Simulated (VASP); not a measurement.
PbAu2:

```
Pb Au
1.0
     0.00000    3.96350    3.96350
     3.96350    0.00000    3.96350
     3.96350    3.96350    0.00000
Pb Au
2 4
Direct
  0.75000 0.75000 0.75000
  0.50000 0.50000 0.50000
  0.12500 0.62500 0.12500
  0.12500 0.12500 0.62500
  0.62500 0.12500 0.12500
  0.12500 0.12500 0.12500
```

- Program: VASP 6.6.1
- Task: relaxation of cell and atoms
- Functional: RPBE
- Dispersion: D3
- Potentials or basis: VASP PAW PBE potentials, release 64 (Pb_d, Au)
- Cutoff: 600 eV
- k mesh: 6 × 6 × 6
- Occupations: fermi-dirac, width 0.05 eV
- Spin: no spin polarisation

At the start: pressure 8.5 GPa; volume 20.75 Å³/atom.

Question: How do energy, volume and symmetry change on relaxing?

Answer: Over 3 steps the energy falls by 51.4 meV/atom and the volume is 22.91 Å³/atom (+10.4 %); space group Fd-3m (No. 227, to 0.05 Å).

The path:
```tsv
step	energy change (eV)	largest force (eV/Å)	pressure (GPa)	volume (Å³)
1	0.0000	0.0000	8.48	124.53
2	-0.2250	0.0000	-3.20	145.38
3	-0.3086	0.0000	0.02	137.45
```

Final structure:
```cif
data_structure
_symmetry_space_group_name_H-M 'P 1'
_symmetry_Int_Tables_number 1
_cell_length_a 5.7927
_cell_length_b 5.7927
_cell_length_c 5.7927
_cell_angle_alpha 60.000
_cell_angle_beta 60.000
_cell_angle_gamma 60.000
_cell_volume 137.45
loop_
_atom_site_label
_atom_site_type_symbol
_atom_site_fract_x
_atom_site_fract_y
_atom_site_fract_z
_atom_site_occupancy
Pb1 Pb 0.75000 0.75000 0.75000 1
Pb2 Pb 0.50000 0.50000 0.50000 1
Au1 Au 0.12500 0.62500 0.12500 1
Au2 Au 0.12500 0.12500 0.62500 1
Au3 Au 0.62500 0.12500 0.12500 1
Au4 Au 0.12500 0.12500 0.12500 1
```

Caveat: the PAW data sets were made with another functional, which shifts forces and pressure a little; the volume moved by +10 % from the deposited cell, more than functionals usually miss; pairwise dispersion overbinds metals, which lowers pressure and volume.

Run time: the RPBE+D3 cell relaxation behind this (6 atoms in its input) took 3.2 min on one MPI rank of Intel Xeon 6975P-C (Granite Rapids). Launch command: `mpirun -np 1 vasp_std > vasp.out`. The host was shared with other jobs.
